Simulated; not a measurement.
SiO2: kick along a soft mode, then relaxed

Computed with an electronic-structure code, DFT PBE, scalar-relativistic, plane waves, PAW. Settings: plane waves to 420 eV, k-mesh 6×6×4 (Γ-centred), Gaussian smearing 0.05 eV. No spin polarisation. Energies are free energies at this smearing, counted from the undisturbed cell; pressure is positive in compression.

The starting cell (relaxed at this level):

```
Si O
1.0
     5.10538    0.00000    0.00000
    -2.55269    4.42139    0.00000
     0.00000    0.00000    5.58505
Si O
3 6
Direct
  0.00000 0.50000 0.33333
  0.50000 0.50000 0.66667
  0.50000 0.00000 0.00000
  0.58396 0.79198 0.83333
  0.79198 0.58396 0.50000
  0.79198 0.20802 0.16667
  0.41604 0.20802 0.83333
  0.20802 0.41604 0.50000
  0.20802 0.79198 0.16667
```

The atoms are moved along a zone-centre mode of 55i cm⁻¹ (Å):

| atom | ux | uy | uz |
| --- | --- | --- | --- |
| Si1 | 0.026 | -0.045 | 0.000 |
| Si2 | 0.026 | 0.045 | 0.000 |
| Si3 | -0.052 | 0.000 | 0.000 |
| O4 | -0.056 | 0.097 | -0.100 |
| O5 | 0.112 | 0.000 | 0.100 |
| O6 | -0.056 | -0.097 | 0.100 |
| O7 | -0.056 | 0.097 | 0.100 |
| O8 | 0.112 | 0.000 | -0.100 |
| O9 | -0.056 | -0.097 | -0.100 |

Cell and atoms are then relaxed.

Does the relaxation return to the undisturbed structure?

No. It ends 3.3 meV/atom below it, nearly level but in another symmetry or volume. The final space group reads P3_121 (tolerance 0.01 Å) and the volume changes by -4.34 %.

Final structure:

```
CELL_PARAMETERS angstrom
5.02577 0.00000 0.00000
-2.51289 4.35244 0.00000
0.00000 0.00000 5.51343
ATOMIC_POSITIONS crystal
Si 0.00000 0.47722 0.33333
Si 0.52278 0.52278 0.66667
Si 0.47722 0.00000 0.00000
O 0.58531 0.83982 0.79559
O 0.83982 0.58531 0.53774
O 0.74549 0.16018 0.20441
O 0.41469 0.25451 0.87108
O 0.25451 0.41469 0.46226
O 0.16018 0.74549 0.12892
```

The relaxation, step by step (energy from the first step; small jumps at an unchanged geometry come where the plane waves are selected anew for the new cell):

```tsv
step	ΔE (meV/atom)	largest force component (eV/Å)	pressure (GPa)
1	0.0	0.059	-1.62
2	-0.7	0.032	-0.84
3	-1.2	0.021	0.04
4	-2.1	0.104	0.19
5	-3.4	0.065	0.28
6	-4.1	0.008	-0.02
7	-4.2	0.014	-0.08
8	-4.2	0.000	0.00
9	-2.7	0.000	-0.22
10	-3.0	0.002	-0.01
11	-2.8	0.002	-0.03
```

Cost: 1 run of about 1.9 core-minutes, on Arm Neoverse V1 (shared hosts).